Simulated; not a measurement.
Crystal: RbFe2As2.

```
Rb As Fe
1.0
    -1.81906    1.81906    7.71132
     1.81906   -1.81906    7.71132
     1.81906    1.81906   -7.71132
Rb As Fe
1 2 2
Direct
  0.00000 0.00000 0.00000
  0.65047 0.65047 0.00000
  0.34953 0.34953 0.00000
  0.25000 0.75000 0.50000
  0.75000 0.25000 0.50000
```

The cell is a database's computed one.

* Program: an electronic-structure code
* Task: relaxation of cell and atoms
* Functional: PBEsol
* Potentials or basis: built-in PAW
* Cutoff: 420 eV (not typed: the program's choice for these potentials)
* k mesh: 7 × 7 × 7
* Occupations: fermi-dirac, width 0.05 eV
* Spin: collinear spin, ferromagnetic start
* Starting moments: [0.0, 0.0, 0.0, 3.0, 3.0] μB

At the start: volume 20.41 Å³/atom.

Question: Where does the relaxation end?

Answer: It ends after 7 steps and the volume is 19.73 Å³/atom (-3.3 %); space group I4/mmm (No. 139, to 0.05 Å); moment 1.39 μB per cell.

Step by step:
| step | energy change (eV) | largest force (eV/Å) | volume (Å³) |
| --- | --- | --- | --- |
| 1 | 0.0000 | 0.9648 | 102.07 |
| 2 | -0.0960 | 0.5607 | 99.73 |
| 3 | -0.1409 | 0.1491 | 97.57 |
| 4 | -0.1461 | 0.0168 | 98.59 |
| 5 | -0.1466 | 0.0101 | 98.63 |
| 6 | -0.1467 | 0.0034 | 98.66 |
| 7 | -0.1464 | 0.0035 | 98.66 |

Final structure:
```yaml
crystal:
  lattice:
    - [-1.84250, 1.84250, 7.26538]
    - [1.84250, -1.84250, 7.26538]
    - [1.84250, 1.84250, -7.26538]
  atoms:
    - { symbol: Rb, position: [0.00000, 0.00000, 0.00000] }
    - { symbol: As, position: [0.65435, 0.65435, 0.00000] }
    - { symbol: As, position: [0.34565, 0.34565, 0.00000] }
    - { symbol: Fe, position: [0.25000, 0.75000, 0.50000] }
    - { symbol: Fe, position: [0.75000, 0.25000, 0.50000] }
```

Caveat: the plane-wave basis is chosen anew once the cell has moved, so the energies of steps on either side of that aren't comparable; only a ferromagnetic start was run, and an antiferromagnetic order may lie lower in energy; the PAW data sets come from PBE, with cores solved anew for the run's functional, which leaves a small shift of forces and pressure.

Cost: the PBEsol cell relaxation behind this (5 atoms in its input) took 31 s of wall time on 2 threads of AMD EPYC 9R45 (Zen 5), with a peak memory of 0.67 GiB. Command: `dft run input.yaml --threads 2 --pin off --max-ram 5632MiB --backend cpu --events-out ev --progress --plain --runs-dir out`. The host was shared with other jobs. The program was a development build.
